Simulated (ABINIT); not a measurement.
# TiS in ABINIT: the effect of functional

The system is TiS.

```
Ti S
1.0
     3.26717    0.00000    0.00000
    -1.63359    2.82945    0.00000
     0.00000    0.00000    3.21706
Ti S
1 1
Direct
  0.66667 0.33333 0.00000
  0.00000 0.00000 0.50000
```

The cell comes from a database or a generator and needn't be the stable form of this composition.

Alike in all runs:

```yaml
Program: ABINIT 10.8.3 (patched build)
Task: single point
Potentials_or_basis: JTH PAW PBE v2.0
Cutoff: 653 eV
k_mesh: 9 × 9 × 8
Occupations: fermi-dirac, width 0.05 eV
Spin: no spin polarisation
```

Q: One run gave: pressure 2.7 GPa. Which functional did it use?
A. WC
B. PW91
C. PBEsol
D. revPBE
E. BLYP

A: D.

```csv
functional,pressure (GPa)
PBE,0.4
LDA,-8.6
PBEsol,-5.2
RPBE,3.5
BLYP,8.4
AM05,-5.8
revPBE,2.7
PW91,0.6
WC,-4.5
```

Caveats: the PAW data sets were made with another functional, which shifts forces and pressure a little (some runs).

Timing: 9 timed runs behind this (inputs of 2 atoms) needed 29 to 39 s of wall time each (median 36 s), on one thread of Arm Neoverse V1. Of these: LDA single point, 29 s; PW91 single point, 39 s. Each time covers all that its run computed. The hosts were shared, so the times are rough.
